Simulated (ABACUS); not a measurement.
# GaP (F-43m) in ABACUS: further runs

Runs on GaP. Level: PBE. Tasks: band structure, equation of state.

All numbers are computed with ABACUS 3.10.1; they aren't measurements. Logs are shortened: lines on timing, memory, paths and dates and some standing lists are left out, and cuts for length are marked.

### 1 The structure

It takes space group F-43m (No. 216, cubic). Conventional cell: a = 5.451 Å, b = 5.451 Å, c = 5.451 Å, α = 90.00°, β = 90.00°, γ = 90.00°. Ga (site symmetry -43m) has 4 P at 2.36 Å as nearest neighbours. Around P (site symmetry -43m) lie 4 Ga at 2.36 Å.

### 2 Band structure, PBE

File INPUT:

```
INPUT_PARAMETERS
suffix              GaP
calculation         nscf
basis_type          lcao
pseudo_dir          ./
orbital_dir         ./
symmetry            -1
dft_functional      pbe
ecutwfc             100.0
pseudo_rcut         10
nspin               1
nbands              13
ks_solver           genelpa
smearing_method     fd
smearing_sigma      0.00367493
scf_thr             1e-07
scf_nmax            100
mixing_type         broyden
mixing_beta         0.7
init_chg            file
out_band            1
```

File STRU:

```
ATOMIC_SPECIES
Ga 69.7230 Ga.upf
P 30.9738 P.upf

NUMERICAL_ORBITAL
Ga_confined-atom_8au_1s1p1d.orb
P_confined-atom_7au_1s1p.orb

LATTICE_CONSTANT
7.2831660764

LATTICE_VECTORS
0.0000000000 0.7071067812 0.7071067812
0.7071067812 0.0000000000 0.7071067812
0.7071067812 0.7071067812 0.0000000000

ATOMIC_POSITIONS
Cartesian

Ga
0.0
1
0.0000000000 0.0000000000 0.0000000000 1 1 1

P
0.0
1
1.0606601718 1.0606601718 1.0606601718 1 1 1
```

File KPT:

```
K_POINTS
12
Line
0.00000000 0.00000000 0.00000000 10 // G
0.50000000 0.00000000 0.50000000 10 // X
0.50000000 0.25000000 0.75000000 10 // W
0.37500000 0.37500000 0.75000000 10 // K
0.00000000 0.00000000 0.00000000 10 // G
0.50000000 0.50000000 0.50000000 10 // L
0.62500000 0.25000000 0.62500000 10 // U
0.50000000 0.25000000 0.75000000 10 // W
0.50000000 0.50000000 0.50000000 10 // L
0.37500000 0.37500000 0.75000000 1 // K
0.62500000 0.25000000 0.62500000 10 // U
0.50000000 0.00000000 0.50000000 1 // X
```

Potentials or basis: unnamed-code NC PBE, SZ LCAO (the cutoffs set its grid).

Started as:

```
$ OMP_NUM_THREADS=1 mpirun -np 4 abacus > log
```

running log:

```text
[... set-up lines left out ...]
 LCAO ALGORITHM --------------- ION=   1  ELEC=   1--------------------------------
[... levels at 102 k points of this process ...]

 Density error is 0.00000000000
----------------------------------------------------------
     Energy           Rydberg                 eV
----------------------------------------------------------
 E_KohnSham     -166.7797144421      -2269.1544272254
 E_KS(sigma->0) -166.7797144421      -2269.1544272253
 E_Harris       -166.7797144421      -2269.1544272254
 E_band         -4.0590007035        -55.2255377540
 E_one_elec     -76.0114048216       -1034.1882185580
 E_Hartree      51.6945286374        703.3401448930
 E_xc           -45.9852143729       -625.6609392225
 E_Ewald        -96.4776238851       -1312.6454143377
 E_entropy(-TS) -0.0000000000        -0.0000000001
 E_descf        0.0000000000         0.0000000000
 E_exx          0.0000000000         0.0000000000
 E_Fermi        0.6381810985         8.6828992959
----------------------------------------------------------

 charge density convergence is achieved
 final etot is -2269.1544272 eV
 EFERMI = 8.6828992959 eV

 STATE ENERGY(eV) AND OCCUPATIONS    NSPIN == 1
 1/102 kpoint (Cartesian) = 0.0000 0.0000 0.0000 (1160 pws)
       1       -7.45807      0.0196078
       2       -7.45807      0.0196078
       3       -7.45807      0.0196078
       4       -7.34705      0.0196078
       5       -7.34705      0.0196078
       6       -5.01772      0.0196078
       7        7.53710      0.0196078
       8        7.53710      0.0196078
       9        7.53710      0.0196078
      10        9.69190    3.37568e-11
      11        12.3365    3.61022e-34
      12        12.3365    3.61022e-34
      13        12.3365    3.61022e-34

 2/102 kpoint (Cartesian) = 0.0000 0.070711 0.0000 (1152 pws)
       1       -7.46138      0.0196078
       2       -7.45647      0.0196078
       3       -7.45647      0.0196078
       4       -7.34763      0.0196078
       5       -7.34664      0.0196078
       6       -4.97445      0.0196078
       7        7.15352      0.0196078
       8        7.40560      0.0196078
       9        7.40560      0.0196078
      10        10.0622    2.05221e-14
      11        12.2534    1.90240e-33
      12        12.5551    4.55959e-36
      13        12.5551    4.55959e-36

 3/102 kpoint (Cartesian) = 0.0000 0.14142 0.0000 (1154 pws)
       1       -7.47060      0.0196078
       2       -7.45181      0.0196078
       3       -7.45181      0.0196078
       4       -7.34949      0.0196078
       5       -7.34547      0.0196078
       6       -4.84556      0.0196078
       7        6.37999      0.0196078
       8        7.07330      0.0196078
       9        7.07330      0.0196078
      10        10.7463    2.34263e-20
      11        12.0807    6.01286e-32
      12        13.1423    3.62118e-41
      13        13.1423    3.62118e-41

 4/102 kpoint (Cartesian) = 0.0000 0.21213 0.0000 (1161 pws)
       1       -7.48407      0.0196078
       2       -7.44446      0.0196078
       3       -7.44446      0.0196078
       4       -7.35275      0.0196078
       5       -7.34364      0.0196078
       6       -4.63385      0.0196078
       7        5.51790      0.0196078
       8        6.65122      0.0196078
       9        6.65122      0.0196078
      10        11.1824    3.81832e-24
      11        12.1241    2.52413e-32
      12        13.9682    2.42487e-48
      13        13.9682    2.42487e-48

 5/102 kpoint (Cartesian) = 0.0000 0.28284 0.0000 (1151 pws)
       1       -7.49976      0.0196078
       2       -7.43506      0.0196078
       3       -7.43506      0.0196078
       4       -7.35734      0.0196078
       5       -7.34134      0.0196078
       6       -4.34414      0.0196078
       7        4.64597      0.0196078
       8        6.21844      0.0196078
       9        6.21844      0.0196078
      10        11.1223    1.27199e-23
      11        12.5644    3.78886e-36
      12        14.9236    1.22123e-56
      13        14.9236    1.22123e-56

 6/102 kpoint (Cartesian) = 0.0000 0.35355 0.0000 (1153 pws)
       1       -7.51588      0.0196078
       2       -7.42446      0.0196078
       3       -7.42446      0.0196078
       4       -7.36287      0.0196078
       5       -7.33878      0.0196078
       6       -3.98380      0.0196078
       7        3.78902      0.0196078
       8        5.81789      0.0196078
       9        5.81789      0.0196078
      10        10.9718    2.57837e-22
      11        12.9497    1.70270e-39
      12        15.9239    2.49841e-65
      13        15.9239    2.49841e-65

[... levels at 96 further k points ...]

 --------------------------------------------
 !FINAL_ETOT_IS -2269.154427225390 eV
 --------------------------------------------

 Output bands in file: OUT.GaP/BANDS_1.dat
```

It took 0.33 s on 4 MPI ranks of AMD EPYC 9R45 (Zen 5), shared host; peak memory 0.36 GiB.

The run converged, but some of its settings lie outside the range that counts as converged, so its numbers aren't taken as properties of the crystal.

What came out:

| Quantity | Value |
| --- | --- |
| Band gap along the path | 2.15 eV, direct |

Caveat: the atomic orbitals were generated for these runs and aren't a published set; the density is read from an earlier self-consistent run, whose mesh may be coarse; the basis of atomic orbitals isn't converged, which shifts pressures, moduli and gaps.

### 3 Equation of state, PBE, 19.03 Å³/atom (volume scaled by 0.94)

File INPUT:

```
INPUT_PARAMETERS
suffix              GaP
calculation         scf
basis_type          lcao
pseudo_dir          ./
orbital_dir         ./
symmetry            1
dft_functional      pbe
ecutwfc             100
pseudo_rcut         10
nspin               1
nbands              13
ks_solver           genelpa
smearing_method     fd
smearing_sigma      0.00367493
scf_thr             1e-07
scf_nmax            100
mixing_type         broyden
mixing_beta         0.7
cal_force           1
cal_stress          1
out_mul             1
```

File STRU:

```
ATOMIC_SPECIES
Ga 69.7230 Ga.upf
P 30.9738 P.upf

NUMERICAL_ORBITAL
Ga_confined-atom_8au_1s1p1d.orb
P_confined-atom_7au_1s1p.orb

LATTICE_CONSTANT
1.8897261246

LATTICE_VECTORS
0.0000000000 2.6696170428 2.6696170428
2.6696170428 0.0000000000 2.6696170428
2.6696170428 2.6696170428 0.0000000000

ATOMIC_POSITIONS
Direct

Ga
0.0
1
0.0000000000 0.0000000000 0.0000000000 1 1 1

P
0.0
1
0.7500000000 0.7500000000 0.7500000000 1 1 1
```

File KPT:

```
K_POINTS
0
Gamma
7 7 7 0 0 0
```

Potentials or basis: unnamed-code NC PBE, SZ LCAO (the cutoffs set its grid).

Started as:

```
$ OMP_NUM_THREADS=1 mpirun -np 4 abacus > log
```

running log:

```text
[... set-up lines left out ...]
 LCAO ALGORITHM --------------- ION=   1  ELEC=   1--------------------------------

 Density error is 0.051327237367
----------------------------------------------------------
     Energy           Rydberg                 eV
----------------------------------------------------------
 E_KohnSham     -166.7409436119      -2268.6269230180
 E_Harris       -167.9368406879      -2284.8979374736
 E_Fermi        0.6607415077         8.9898494104
----------------------------------------------------------

 LCAO ALGORITHM --------------- ION=   1  ELEC=   2--------------------------------

 Density error is 0.0109742124748
----------------------------------------------------------
     Energy           Rydberg                 eV
----------------------------------------------------------
 E_KohnSham     -166.7496211885      -2268.7449875048
 E_Harris       -166.7599581491      -2268.8856290692
 E_Fermi        0.7605892103         10.3483470972
----------------------------------------------------------
[... 36 lines left out ...]
 Density error is 3.70623374267e-06
----------------------------------------------------------
     Energy           Rydberg                 eV
----------------------------------------------------------
 E_KohnSham     -166.7497400689      -2268.7466049561
 E_Harris       -166.7496383141      -2268.7452205107
 E_Fermi        0.7575200642         10.3065892226
----------------------------------------------------------

 LCAO ALGORITHM --------------- ION=   1  ELEC=   7--------------------------------

 Density error is 9.71467266873e-08
----------------------------------------------------------
     Energy           Rydberg                 eV
----------------------------------------------------------
 E_KohnSham     -166.7497400689      -2268.7466049566
 E_KS(sigma->0) -166.7497400689      -2268.7466049565
 E_Harris       -166.7497394154      -2268.7465960650
 E_band         -3.0867445010        -41.9973134842
 E_one_elec     -72.8503890908       -991.1803931515
 E_Hartree      50.6506378443        689.1372820167
 E_xc           -46.0618385426       -626.7034645351
 E_Ewald        -98.4881502799       -1340.0000292867
 E_entropy(-TS) -0.0000000000        -0.0000000001
 E_descf        0.0000000000         0.0000000000
 E_exx          0.0000000000         0.0000000000
 E_Fermi        0.7575226829         10.3066248511
----------------------------------------------------------

 charge density convergence is achieved
 final etot is -2268.746605 eV
 EFERMI = 10.306624851 eV

 STATE ENERGY(eV) AND OCCUPATIONS    NSPIN == 1
 1/20 kpoint (Cartesian) = 0.0000 0.0000 0.0000 (1075 pws)
       1       -6.67277     0.00583090
       2       -6.67277     0.00583090
       3       -6.67277     0.00583090
       4       -6.53767     0.00583090
       5       -6.53767     0.00583090
       6       -4.63390     0.00583090
       7        8.39005     0.00583090
       8        8.39005     0.00583090
       9        8.39005     0.00583090
      10        11.2230    6.39450e-11
      11        13.2556    1.41632e-28
      12        13.2556    1.41632e-28
      13        13.2556    1.41632e-28

 2/20 kpoint (Cartesian) = 0.026756 0.026756 0.026756 (1088 pws)
       1       -6.69194      0.0466472
       2       -6.66470      0.0466472
       3       -6.66470      0.0466472
       4       -6.53810      0.0466472
       5       -6.53810      0.0466472
       6       -4.35160      0.0466472
       7        6.36453      0.0466472
       8        8.05109      0.0466472
       9        8.05109      0.0466472
      10        11.8577    1.57187e-15
      11        13.8652    5.74208e-33
      12        13.8652    5.74208e-33
      13        14.6200    1.59726e-39
[... 46 lines left out ...]
 6/20 kpoint (Cartesian) = 0.026756 0.080268 0.026756 (1078 pws)
       1       -6.73441       0.139942
       2       -6.64327       0.139942
       3       -6.64051       0.139942
       4       -6.54948       0.139942
       5       -6.53080       0.139942
       6       -3.63666       0.139942
       7        4.43429       0.139942
       8        6.88033       0.139942
       9        6.89293       0.139942
      10        12.6009    1.65235e-21
      11        13.9878    1.48560e-33
      12        16.1403    2.98452e-52
      13        16.9549    2.51226e-59

[... levels at 14 further k points ...]

 correction force for each atom along direction 1 is -0.00910843
 correction force for each atom along direction 2 is -0.0187176
 correction force for each atom along direction 3 is -0.0157177
------------------------------------------------------------------------------------------
 TOTAL-FORCE (eV/Angstrom)
------------------------------------------------------------------------------------------
                       Ga1         0.0000000000         0.0000000000         0.0000000000
                        P1         0.0000000000         0.0000000000         0.0000000000
------------------------------------------------------------------------------------------

----------------------------------------------------------------
 TOTAL-STRESS (KBAR)
----------------------------------------------------------------
       167.1006506523        -0.0000000000        -0.0000000000
         0.0000000000       167.1006506523        -0.0000000000
        -0.0000000000         0.0000000000       167.1006506523
----------------------------------------------------------------
 TOTAL-PRESSURE: 167.100651 KBAR

 --------------------------------------------
 !FINAL_ETOT_IS -2268.7466049565741741 eV
 --------------------------------------------
```

Run time: 1.1 s. Hardware: 4 MPI ranks of AMD EPYC 9R45 (Zen 5), shared host; peak memory 0.36 GiB.

These settings aren't checked as converged: the numbers below hold their error.

Results:

| Quantity | Value |
| --- | --- |
| Free energy | -2268.7466 eV |
| Pressure | 16.7 GPa |
| Band gap on the k mesh | 2.83 eV, direct |
| Mulliken charges | Ga +0.35; P -0.35 e |

Caveat: the atomic orbitals were generated for these runs and aren't a published set; Mulliken charges move with the basis; an odd mesh through Γ misses points on the zone boundary, where band edges often lie; the basis of atomic orbitals isn't converged, which shifts pressures, moduli and gaps.

### 4 Equation of state, PBE, 19.84 Å³/atom (volume scaled by 0.98)

INPUT is that of step 3.

Changes to STRU since step 3:

```diff
@@ -12,5 +12,5 @@
 LATTICE_VECTORS
-0.0000000000 2.6696170428 2.6696170428
-2.6696170428 0.0000000000 2.6696170428
-2.6696170428 2.6696170428 0.0000000000
+0.0000000000 2.7069591804 2.7069591804
+2.7069591804 0.0000000000 2.7069591804
+2.7069591804 2.7069591804 0.0000000000
```

KPT is that of step 3.

Started as:

```
$ OMP_NUM_THREADS=1 mpirun -np 4 abacus > log
```

It took 1.1 s on 4 MPI ranks of AMD EPYC 9R45 (Zen 5), shared host; peak memory 0.36 GiB.

The run converged, but some of its settings lie outside the range that counts as converged, so its numbers aren't taken as properties of the crystal.

Results:

| Property | Result |
| --- | --- |
| Free energy | -2268.8888 eV |
| Pressure | 11.6 GPa |
| Band gap on the k mesh | 2.37 eV, direct |
| Mulliken charges | Ga +0.34; P -0.34 e |

Caveat: the atomic orbitals were generated for these runs and aren't a published set; Mulliken charges move with the basis; the basis of atomic orbitals isn't converged, which shifts pressures, moduli and gaps.

### 5 Equation of state, PBE, 20.65 Å³/atom (volume scaled by 1.02)

INPUT is that of step 4.

Changes to STRU since step 4:

```diff
@@ -12,5 +12,5 @@
 LATTICE_VECTORS
-0.0000000000 2.7069591804 2.7069591804
-2.7069591804 0.0000000000 2.7069591804
-2.7069591804 2.7069591804 0.0000000000
+0.0000000000 2.7432985392 2.7432985392
+2.7432985392 0.0000000000 2.7432985392
+2.7432985392 2.7432985392 0.0000000000
```

KPT is that of step 4.

Started as:

```
$ OMP_NUM_THREADS=1 mpirun -np 4 abacus > log
```

Run time: 1.1 s. Hardware: 4 MPI ranks of AMD EPYC 9R45 (Zen 5), shared host; peak memory 0.36 GiB.

The run converged, but some of its settings lie outside the range that counts as converged, so its numbers aren't taken as properties of the crystal.

Results:

```yaml
Free_energy: -2268.9849 eV
Pressure: 7.5 GPa
Band_gap_on_the_k_mesh: 1.95 eV, direct
Mulliken_charges: Ga +0.33; P -0.33 e
```

Caveat: the atomic orbitals were generated for these runs and aren't a published set; Mulliken charges move with the basis; the basis of atomic orbitals isn't converged, which shifts pressures, moduli and gaps.

### 6 Equation of state, PBE, 21.45 Å³/atom (volume scaled by 1.06)

INPUT is that of step 5.

Changes to STRU since step 5:

```diff
@@ -12,5 +12,5 @@
 LATTICE_VECTORS
-0.0000000000 2.7432985392 2.7432985392
-2.7432985392 0.0000000000 2.7432985392
-2.7432985392 2.7432985392 0.0000000000
+0.0000000000 2.7786998443 2.7786998443
+2.7786998443 0.0000000000 2.7786998443
+2.7786998443 2.7786998443 0.0000000000
```

KPT is that of step 5.

Potentials or basis: unnamed-code NC PBE, SZ LCAO (the cutoffs set its grid).

Started as:

```
$ OMP_NUM_THREADS=1 mpirun -np 4 abacus > log
```

Run time: 1 s. Hardware: 4 MPI ranks of AMD EPYC 9R45 (Zen 5), shared host; peak memory 0.36 GiB.

The run converged, but some of its settings lie outside the range that counts as converged, so its numbers aren't taken as properties of the crystal.

Results:

| Quantity | Value |
| --- | --- |
| Free energy | -2269.0434 eV |
| Pressure | 4.2 GPa |
| Band gap on the k mesh | 1.56 eV, direct |
| Mulliken charges | Ga +0.32; P -0.32 e |

Caveat: the atomic orbitals were generated for these runs and aren't a published set; Mulliken charges move with the basis; the basis of atomic orbitals isn't converged, which shifts pressures, moduli and gaps.

### 7 Equation of state, PBE

Potentials or basis: unnamed-code NC PBE, SZ LCAO (the cutoffs set its grid).

No new run: the results of the series are fitted here.

The run converged, but some of its settings lie outside the range that counts as converged, so its numbers aren't taken as properties of the crystal.

Results:

```
Equilibrium volume : 22.74 Å³/atom (rough: see the caveat)
Bulk modulus       : 63 GPa (rough)
```

Caveat: the atomic orbitals were generated for these runs and aren't a published set; the minimum lies near or beyond the end of the volumes run; the basis of atomic orbitals isn't converged, which shifts pressures, moduli and gaps.
